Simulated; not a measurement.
# Al (Im-3m): relaxation of cell and atoms with PBEsol

Aim: the relaxation of cell and atoms of Al with PBEsol.

All numbers are computed with an electronic-structure code; they aren't measurements. Logs are shortened: lines on timing, memory, paths and dates and some standing lists are left out, and cuts for length are marked.

### Step 1. The structure

Symmetry: Im-3m, No. 229, cubic system. The conventional cell has a = 3.182 Å, b = 3.182 Å, c = 3.182 Å, α = 90.00°, β = 90.00°, γ = 90.00°. Around Al (site symmetry m-3m) lie 8 Al at 2.76 Å.

This isn't the form of Al at room conditions, which is fcc.

### Step 2. Relaxation of cell and atoms, PBEsol, target pressure 30 GPa, at which the enthalpy is minimised

Contents of input.yaml:

```yaml
crystal:
  lattice:
    - [-1.59121869, 1.59121869, 1.59121869]
    - [1.59121869, -1.59121869, 1.59121869]
    - [1.59121869, 1.59121869, -1.59121869]
  atoms:
    - { symbol: Al, position: [0.0, 0.0, 0.0] }
kpoints:
  mp_grid: { grid: [12, 12, 12] }
scf:
  occupations: { method: fermi_dirac, width: 0.05 }
hamiltonian:
  xc: pbesol
  pseudopotentials: { kind: all_electron, lapw: { basis_error: 0.001 } }
output:
  forces: true
  stress: true
relax:
  f_tol: 0.02
  max_steps: 60
  cell: { p_target: 30 }
```

Potentials or basis: all-electron LAPW, scalar-relativistic.

Started as:

```bash
dft run input.yaml --threads 1 --pin off --max-ram 3072MiB --backend cpu --events-out ev --progress --plain --runs-dir out
```

Log:

```text
Warning: RAYON_NUM_THREADS=1 ignored (pool sized by the plan → 1); use --threads N
The last accepted step is kept in <dir> (removed where the run ends without a failure and the disk answers)
LAPW: plane waves up to 6.530 Å⁻¹, error target 1.0e-3 eV per atom; small_component_spin mean_spin; Al in spheres of 1.337 Å, 11 of its electrons in bands, Dirac shells [] (how accurate: hamiltonian.pseudopotentials.lapw.basis_error, Limitations)
Engine: dft, aarch64-unknown-linux-gnu
Pseudopotentials: kind: all_electron
Pseudopotential: Al, LAPW, valence charge 11, lapw/all_electron/scalar/gaussian/Al, Koelling and Harmon's equation, gaussian nucleus
Functional definition: PBEsol
  exchange = pbesol_x
  correlation = pbesol_c
Crystal: 1 atoms, lattice volume = 16.116 Å³
Basis set: ecut = 162.47659848034232 eV, 79 PW (Γ), exchange–correlation at level 2
Bands: 10, of which v1, the nominal top of the filled ones, is band 6 counted from 1 (5 counted from 0)
Symmetry: 48 space group operations
Space group: Im-3m (ITA 229), of the structure as read, at distance tolerance 2.5e-5 Å
k-points: 72 of 1728
Non-local potential: Al, projectors of the file, none
Initial density: superposition of atomic densities (chi_scale 0.1, normalization cell)
Initial wavefunctions: plane waves of lowest kinetic energy (no species holds an atomic orbital)
Functional: x = pbesol(κ = 0.804, μ = 0.12345679012345678), c = pbesol(β = 0.046)
iter 1 solved again at ethr=1.70e-4 eV; its pass at ethr=1.00e-1 eV (dr2=1.86e-2 eV) is discarded
SCF iter   1: F=—  HF=-6594.502225 eV  |F-HF|=—  |Δ(HF+E_count)|=         —  Δρ=1.29e-2  dr2=1.87e-2  ethr=1.70e-4  ⟨swp⟩=3.1  Hψ=5468  notcnv=0
preconditioner: auto → none  [metal: Δε(μ)=0.031 eV  Ē_g=13.474 eV  σ=0.050 eV  W_gap=0.15  n_scr=0 (ndim 8)  ℏωp=16.0 eV  f_vac=0.000  D(μ)=0.52/eV (n_scr^D=0)]
SCF iter   2: F=—  HF=-6594.478437 eV  |F-HF|=—  |Δ(HF+E_count)|=   2.38e-2  Δρ=5.72e-3  dr2=3.60e-3  ethr=1.70e-4  ⟨swp⟩=2.0  Hψ=1991  notcnv=0
iter 3 solved again at ethr=5.58e-8 eV; its pass at ethr=3.27e-5 eV (dr2=6.14e-6 eV) is discarded
SCF iter   3: F=—  HF=-6594.473533 eV  |F-HF|=—  |Δ(HF+E_count)|=   4.90e-3  Δρ=2.85e-4  dr2=6.19e-6  ethr=5.58e-8  ⟨swp⟩=2.7  Hψ=3528  notcnv=0
SCF iter   4: F=—  HF=-6594.473519 eV  |F-HF|=—  |Δ(HF+E_count)|=   1.41e-5  Δρ=7.50e-5  dr2=4.90e-7  ethr=5.58e-8  ⟨swp⟩=2.0  Hψ=1880  notcnv=0
SCF iter   5: F=-6594.473519 eV  HF=-6594.473519 eV  |F-HF|=2.36e-10  |Δ(HF+E_count)|=   3.31e-7  Δρ=1.29e-6  dr2=1.19e-10  ethr=4.45e-9  ⟨swp⟩=2.0  Hψ=1880  notcnv=0
SCF 1 converged in 5 iterations: F = -6594.473519 eV  dr2 = 1.19e-10
relax step   1: F+E_penalty+E_count = -6594.47351914 eV  Δ(F+E_penalty+E_count) = +0.000e0 eV  max|allowed force component| = 0.000e0 eV/Å  Δτ_max = 0.0000 Å  P = +2.263 GPa  Ω = 16.116 Å³  (5 SCF iters, accepted)
Crystal: 1 atoms, lattice volume = 13.872 Å³
Basis set: ecut = 179.55664365032356 eV, 79 PW (Γ), exchange–correlation at level 2
Initial density: handed on by an earlier stage of this run
Initial wavefunctions: those handed on with the density
iter 1 solved again at ethr=8.86e-7 eV; its pass at ethr=1.00e-1 eV (dr2=9.75e-5 eV) is discarded
SCF iter   1: F=—  HF=-6594.339304 eV  |F-HF|=—  |Δ(HF+E_count)|=         —  Δρ=1.05e-3  dr2=9.33e-5  ethr=8.86e-7  ⟨swp⟩=5.0  Hψ=4866  notcnv=0
preconditioner: auto → none  [metal: Δε(μ)=0.107 eV  Ē_g=14.824 eV  σ=0.050 eV  W_gap=0.49  n_scr=0 (ndim 8)  ℏωp=17.3 eV  f_vac=0.000  D(μ)=0.47/eV (n_scr^D=0)]
SCF iter   2: F=—  HF=-6594.339254 eV  |F-HF|=—  |Δ(HF+E_count)|=   5.05e-5  Δρ=5.34e-4  dr2=2.42e-5  ethr=8.48e-7  ⟨swp⟩=2.0  Hψ=1797  notcnv=0
iter 3 solved again at ethr=6.23e-9 eV; its pass at ethr=2.20e-7 eV (dr2=6.85e-7 eV) is discarded
SCF iter   3: F=—  HF=-6594.339253 eV  |F-HF|=—  |Δ(HF+E_count)|=   8.92e-7  Δρ=9.16e-5  dr2=6.86e-7  ethr=6.23e-9  ⟨swp⟩=2.0  Hψ=3204  notcnv=0
SCF iter   4: F=-6594.339253 eV  HF=-6594.339253 eV  |F-HF|=1.15e-10  |Δ(HF+E_count)|=   9.33e-8  Δρ=2.82e-6  dr2=4.20e-10  ethr=6.23e-9  ⟨swp⟩=2.0  Hψ=1797  notcnv=0
SCF 2 converged in 4 iterations: F = -6594.339253 eV  dr2 = 4.20e-10
relax step   2: F+E_penalty+E_count = -6594.33925311 eV  Δ(F+E_penalty+E_count) = +1.343e-1 eV  max|allowed force component| = 0.000e0 eV/Å  Δτ_max = 0.0000 Å  P = +19.003 GPa  Ω = 13.872 Å³  (4 SCF iters, accepted)
Crystal: 1 atoms, lattice volume = 12.712 Å³
Basis set: ecut = 190.31448006793835 eV, 79 PW (Γ), exchange–correlation at level 2
iter 1 solved again at ethr=5.97e-7 eV; its pass at ethr=1.00e-1 eV (dr2=6.57e-5 eV) is discarded
SCF iter   1: F=—  HF=-6594.151762 eV  |F-HF|=—  |Δ(HF+E_count)|=         —  Δρ=9.19e-4  dr2=6.57e-5  ethr=5.97e-7  ⟨swp⟩=5.3  Hψ=4820  notcnv=0
preconditioner: auto → none  [metal: Δε(μ)=0.114 eV  Ē_g=15.708 eV  σ=0.050 eV  W_gap=0.46  n_scr=0 (ndim 8)  ℏωp=18.0 eV  f_vac=0.000  D(μ)=0.45/eV (n_scr^D=0)]
SCF iter   2: F=—  HF=-6594.151734 eV  |F-HF|=—  |Δ(HF+E_count)|=   2.86e-5  Δρ=4.56e-4  dr2=1.61e-5  ethr=5.97e-7  ⟨swp⟩=2.0  Hψ=1784  notcnv=0
iter 3 solved again at ethr=1.17e-9 eV; its pass at ethr=1.47e-7 eV (dr2=1.29e-7 eV) is discarded
SCF iter   3: F=—  HF=-6594.151730 eV  |F-HF|=—  |Δ(HF+E_count)|=   3.85e-6  Δρ=4.27e-5  dr2=1.29e-7  ethr=1.17e-9  ⟨swp⟩=2.0  Hψ=3192  notcnv=0
SCF iter   4: F=-6594.151730 eV  HF=-6594.151730 eV  |F-HF|=1.17e-10  |Δ(HF+E_count)|=   2.54e-8  Δρ=3.39e-6  dr2=5.57e-10  ethr=1.17e-9  ⟨swp⟩=2.0  Hψ=1784  notcnv=0
SCF 3 converged in 4 iterations: F = -6594.151730 eV  dr2 = 5.57e-10
relax step   3: F+E_penalty+E_count = -6594.15172974 eV  Δ(F+E_penalty+E_count) = +1.875e-1 eV  max|allowed force component| = 0.000e0 eV/Å  Δτ_max = 0.0000 Å  P = +33.709 GPa  Ω = 12.712 Å³  (4 SCF iters, accepted)
Crystal: 1 atoms, lattice volume = 12.986 Å³
Basis set: ecut = 187.63092058924937 eV, 79 PW (Γ), exchange–correlation at level 2
iter 1 solved again at ethr=7.21e-8 eV; its pass at ethr=1.00e-1 eV (dr2=7.93e-6 eV) is discarded
SCF iter   1: F=—  HF=-6594.205866 eV  |F-HF|=—  |Δ(HF+E_count)|=         —  Δρ=2.46e-4  dr2=5.00e-6  ethr=7.21e-8  ⟨swp⟩=5.2  Hψ=4724  notcnv=0
preconditioner: auto → none  [metal: Δε(μ)=0.033 eV  Ē_g=15.475 eV  σ=0.050 eV  W_gap=0.16  n_scr=0 (ndim 8)  ℏωp=17.8 eV  f_vac=0.000  D(μ)=0.48/eV (n_scr^D=0)]
SCF iter   2: F=—  HF=-6594.205864 eV  |F-HF|=—  |Δ(HF+E_count)|=   2.09e-6  Δρ=1.21e-4  dr2=1.21e-6  ethr=4.54e-8  ⟨swp⟩=2.0  Hψ=1784  notcnv=0
iter 3 solved again at ethr=5.05e-11 eV; its pass at ethr=1.10e-8 eV (dr2=5.56e-9 eV) is discarded
SCF iter   3: F=-6594.205864 eV  HF=-6594.205864 eV  |F-HF|=4.27e-9  |Δ(HF+E_count)|=   3.56e-7  Δρ=8.69e-6  dr2=5.56e-9  ethr=5.05e-11  ⟨swp⟩=2.0  Hψ=3191  notcnv=0
SCF 4 converged in 3 iterations: F = -6594.205864 eV  dr2 = 5.56e-9
relax step   4: F+E_penalty+E_count = -6594.20586364 eV  Δ(F+E_penalty+E_count) = -5.413e-2 eV  max|allowed force component| = 0.000e0 eV/Å  Δτ_max = 0.0000 Å  P = +29.732 GPa  Ω = 12.986 Å³  (3 SCF iters, accepted)
Crystal: 1 atoms, lattice volume = 12.967 Å³
Basis set: ecut = 187.81214358990152 eV, 79 PW (Γ), exchange–correlation at level 2
iter 1 solved again at ethr=5.63e-10 eV; its pass at ethr=1.00e-1 eV (dr2=6.19e-8 eV) is discarded
SCF iter   1: F=—  HF=-6594.202361 eV  |F-HF|=—  |Δ(HF+E_count)|=         —  Δρ=8.47e-6  dr2=6.28e-9  ethr=5.63e-10  ⟨swp⟩=5.7  Hψ=4571  notcnv=0
preconditioner: auto → none  [metal: Δε(μ)=0.085 eV  Ē_g=15.506 eV  σ=0.050 eV  W_gap=0.35  n_scr=0 (ndim 8)  ℏωp=17.9 eV  f_vac=0.000  D(μ)=0.48/eV (n_scr^D=0)]
SCF iter   2: F=-6594.202361 eV  HF=-6594.202361 eV  |F-HF|=8.31e-10  |Δ(HF+E_count)|=   5.39e-9  Δρ=4.03e-6  dr2=1.42e-9  ethr=5.71e-11  ⟨swp⟩=2.0  Hψ=1784  notcnv=0
SCF 5 converged in 2 iterations: F = -6594.202361 eV  dr2 = 1.42e-9
relax step   5: F+E_penalty+E_count = -6594.20236116 eV  Δ(F+E_penalty+E_count) = +3.502e-3 eV  max|allowed force component| = 0.000e0 eV/Å  Δτ_max = 0.0000 Å  P = +29.994 GPa  Ω = 12.967 Å³  (2 SCF iters, accepted)
iter 1 solved again at ethr=1.29e-11 eV; its pass at ethr=1.00e-1 eV (dr2=1.42e-9 eV) is discarded
SCF iter   1: F=—  HF=-6594.202361 eV  |F-HF|=—  |Δ(HF+E_count)|=         —  Δρ=4.03e-6  dr2=1.42e-9  ethr=1.29e-11  ⟨swp⟩=2.0  Hψ=3675  notcnv=0
SCF iter   2: F=-6594.202361 eV  HF=-6594.202361 eV  |F-HF|=5.13e-10  |Δ(HF+E_count)|=  4.47e-10  Δρ=1.90e-6  dr2=3.16e-10  ethr=1.29e-11  ⟨swp⟩=2.0  Hψ=1784  notcnv=0
SCF 6 converged in 2 iterations: F = -6594.202361 eV  dr2 = 3.16e-10
relax step   6: F+E_penalty+E_count = -6594.20236111 eV  Δ(F+E_penalty+E_count) = +4.642e-8 eV  max|allowed force component| = 0.000e0 eV/Å  Δτ_max = 0.0000 Å  P = +29.994 GPa  Ω = 12.967 Å³  stress off target by 6.48e-3 GPa  SCF on the basis re-selected at this cell (its energy is not comparable with the rows above)  (2 SCF iters)
basis re-selected at this cell: Δ(F+E_penalty+E_count) = +4.642e-8 eV, ΔP = -0.000 GPa vs the last step (what re-selecting the basis moved, after the strain that the cell walked since its last selection, with what the two solves' SCF thresholds leave and, on support functions, any second-order correction that the steps lacked; it is no measure of the basis error at this ecutwfc). This SCF's stress stands 6.48e-3 GPa from its target on what of the cell is left free (relax.cell.stress_tol is 5.00e-2 GPa) and its largest allowed force component is 0.00e0 eV/Å (relax.f_tol is 2.00e-2 eV/Å): within both
SCF converged after 2 iterations
Free energy (F): -6594.202361 eV
Harris-Foulkes:  -6594.202361 eV  (|F-HF|=5.13e-10)
Internal energy: -6594.198455 eV  (E = F + TS)
E sigma→0 (E₀):  -6594.200408 eV
Entropy (-TS):   -0.003906 eV (-3.906 meV/atom)
Fermi energy:    13.024275 eV
--- Per-component energies (eV) ---
  E_band       = -464.188730
  E_kinetic    = 6613.271794
  E_xc         = -495.801290
  E_electrostatic = -12711.668959  (all electrons and nuclei)
  E_smearing   = -0.003906  (= −TS)
  E_closure    = 0.000000  (closes the sum)
  E_atoms      = -6590.488843  (free atoms, spherical and without spin; not in F)
  Σ components = -6594.202361   (vs F -6594.202361, Δ=0.00e0)
  Basis errors (estimates in eV, not in F): energy 5.1e-4 per atom: plane waves 4.9e-4 (2.7e-4 summed), levels above the bands 3.8e-79, relativity 1.6e-9, radial functions 1.6e-5, core shells 1.1e-15; eigenvalues (radial functions only) 1.7e-5; not estimated: angular momenta, meshes, grids; target (lapw.basis_error) 1.0e-3; muffin-tin radii Al 1.243 Å
--- Forces (eV/Å), atoms counted from 1 ---
  atom   1  Al     0.00000000    -0.00000000     0.00000000
  max |Σ_I F_I| component: 2.21e-32 eV/Å
--- Stress (GPa, compression-positive) ---
       29.993519       0.000000       0.000000
        0.000000      29.993519      -0.000000
        0.000000      -0.000000      29.993519
  P = ⅓ Tr σ = 29.9935 GPa (299.935 kbar)
--- Relaxed structure (5 steps of the walk, 5 accepted, 1 SCFs on fresh bases) ---
  F+E_penalty+E_count = -6594.20236111 eV   max|allowed force component| = 0.000e0 eV/Å   (the final SCF, on the basis selected at the relaxed cell)
  cell:  # Å, volume = 12.9673 Å³
    - [-1.4800058964358178, 1.4800058964358178, 1.4800058964358178]
    - [1.4800058964358178, -1.4800058964358178, 1.4800058964358178]
    - [1.4800058964358178, 1.4800058964358178, -1.4800058964358178]
  atoms:
    - { symbol: Al, position: [0.0, 0.0, 0.0] }
```

Wall time 5.7 s (1 thread of Arm Neoverse V2, shared host); peak memory 0.2 GiB.

Results:

| Property | Result |
| --- | --- |
| Free energy | -6594.2024 eV |
| Relaxed volume | 12.97 Å³/atom |
| Relaxed cell | a = 2.563 Å, b = 2.563 Å, c = 2.563 Å, α = 109.47°, β = 109.47°, γ = 109.47° |
| Space group after relaxing (to 0.05 Å) | Im-3m (No. 229) |
| Energy change on relaxing (the enthalpy is what falls) | +271.2 meV/atom |
| Ionic steps | 6 |
| Pressure after relaxing | 30.0 GPa |

Step by step:
```csv
step,energy change (eV),largest force (eV/Å),volume (Å³)
1,0.0000,0.0000,16.12
2,0.1343,0.0000,13.87
3,0.3218,0.0000,12.71
4,0.2677,0.0000,12.99
5,0.2712,0.0000,12.97
6,0.2712,0.0000,12.97
```

Final structure:
```yaml
crystal:
  lattice:
    - [-1.48001, 1.48001, 1.48001]
    - [1.48001, -1.48001, 1.48001]
    - [1.48001, 1.48001, -1.48001]
  atoms:
    - { symbol: Al, position: [0.00000, 0.00000, 0.00000] }
```

Caveat: the volume moved by over 15 %.

### Step 3. For comparison

An earlier run on the cell as given: functional PBEsol; potentials or basis all-electron LAPW, scalar-relativistic; cutoff 148 eV (chosen from the basis error); basis error allowed 0.001 eV/atom; k mesh 12 × 12 × 12; occupations fermi-dirac, width 0.05 eV; no spin polarisation.

* Pressure: 2.3 GPa
* Band gap on the k mesh: none (metal or under the smearing width)
